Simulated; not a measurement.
# GaP: the cost of one run

Method: DFT PBE, scalar-relativistic, plane waves, PAW.

### 1 The starting structure

It takes space group P1 (No. 1, triclinic). Conventional cell: a = 6.654 Å, b = 7.407 Å, c = 30.342 Å, α = 90.00°, β = 90.00°, γ = 116.69°. P (site symmetry 1) has 2 Ga at 2.36 Å as nearest neighbours. Ga (site symmetry 1) has 3 P at 2.36 to 2.37 Å as nearest neighbours. P (site symmetry 1) has 3 Ga at 2.36 to 2.37 Å as nearest neighbours. P (site symmetry 1) is surrounded by 4 Ga at 2.36 to 2.37 Å. Around Ga (site symmetry 1) lie 4 P at 2.36 to 2.37 Å. Only part of the 24 independent sites is listed.

Coordinates:

```
P Ga
1.0
     6.65405    0.00000    0.00000
    -3.32703    6.61783    0.00000
     0.00000    0.00000   30.34172
P Ga
12 12
Direct
  0.83789 0.34244 0.32958
  0.73349 0.80032 0.35987
  0.29576 0.25819 0.39016
  0.19137 0.71607 0.42045
  0.75364 0.17395 0.45074
  0.64924 0.63182 0.48103
  0.21152 0.08970 0.51133
  0.10712 0.54757 0.54162
  0.66939 0.00545 0.57191
  0.56500 0.46333 0.60220
  0.12727 0.92120 0.63249
  0.02287 0.37908 0.66278
  0.56230 0.45793 0.33722
  0.12457 0.91580 0.36751
  0.02017 0.37368 0.39780
  0.58244 0.83155 0.42809
  0.47805 0.28943 0.45838
  0.04032 0.74731 0.48867
  0.93592 0.20518 0.51897
  0.49820 0.66306 0.54926
  0.39380 0.12093 0.57955
  0.95607 0.57881 0.60984
  0.85168 0.03669 0.64013
  0.41395 0.49456 0.67042
```

Slab cut from the bulk at the bulk's listed lattice constants, lower half held.

### 2 Relaxing the atoms

Contents of input.yaml:

```yaml
crystal:
  lattice:
    - [6.6540523, 0.0, 0.0]
    - [-3.32702615, 6.61783484, 0.0]
    - [0.0, 0.0, 30.3417176296]
  atoms:
    - { symbol: P, position: [0.83788735, 0.34244137, 0.3295792322] }
    - { symbol: Ga, position: [0.56229629, 0.45792593, 0.3372191812] }
    - { symbol: P, position: [0.73349203, 0.8003174, 0.359870283] }
    - { symbol: Ga, position: [0.12456765, 0.91580195, 0.367510232] }
    - { symbol: P, position: [0.29576338, 0.25819342, 0.3901613431] }
    - { symbol: Ga, position: [0.02017232, 0.37367798, 0.3978012828] }
    - { symbol: P, position: [0.19136805, 0.71606945, 0.4204523939] }
    - { symbol: Ga, position: [0.58244367, 0.83155401, 0.4280923429] }
    - { symbol: P, position: [0.75363941, 0.17394548, 0.4507434446] }
    - { symbol: Ga, position: [0.47804835, 0.28943003, 0.4583833937] }
    - { symbol: P, position: [0.64924408, 0.6318215, 0.4810344954] }
    - { symbol: Ga, position: [0.0403197, 0.74730606, 0.4886744445] }
    - { symbol: P, position: [0.21151543, 0.08969753, 0.5113255555] }
    - { symbol: Ga, position: [0.93592437, 0.20518209, 0.5189655046] }
    - { symbol: P, position: [0.10712011, 0.54757356, 0.5416166063] }
    - { symbol: Ga, position: [0.49819573, 0.66305811, 0.5492565554] }
    - { symbol: P, position: [0.66939146, 0.00544958, 0.5719076571] }
    - { symbol: Ga, position: [0.3938004, 0.12093414, 0.5795476061] }
    - { symbol: P, position: [0.56499613, 0.46332561, 0.6021987172] }
    - { symbol: Ga, position: [0.95607175, 0.57881017, 0.6098386569] }
    - { symbol: P, position: [0.12726749, 0.92120164, 0.632489768] }
    - { symbol: Ga, position: [0.85167643, 0.03668619, 0.640129717] }
    - { symbol: P, position: [0.02287216, 0.37907766, 0.6627808188] }
    - { symbol: Ga, position: [0.41394778, 0.49456222, 0.6704207678] }
basis:
  ecutwfc: 420.0
  fft_grid_basis: typed
kpoints:
  mp_grid: { grid: [5, 4, 1] }
hamiltonian:
  xc: pbe
  pseudopotentials: { kind: paw }
scf:
  occupations: { method: gaussian, width: 0.05 }
output:
  forces: true
  eigenvalues: true
efield:
  axis: 3
  dipole_correction: true
  ramp_width: 0.04
relax:
  adjacent_minimum: "off"
  f_tol: 0.04
  max_steps: 40
  constraints: [{ sites: [0, 1, 2, 3, 4, 5, 6, 7, 8, 9, 10, 11] }]
```

The run is started by

```console
$ dft run input.yaml --threads 4 --pin off --max-ram 8847MiB --backend cpu --events-out ev --progress --plain --runs-dir out
```

Q: Estimate wall time and peak memory on 4 threads of Intel Xeon 6975P-C (Granite Rapids), shared host.

About 6.1 min, with a peak of 4.1 GiB.
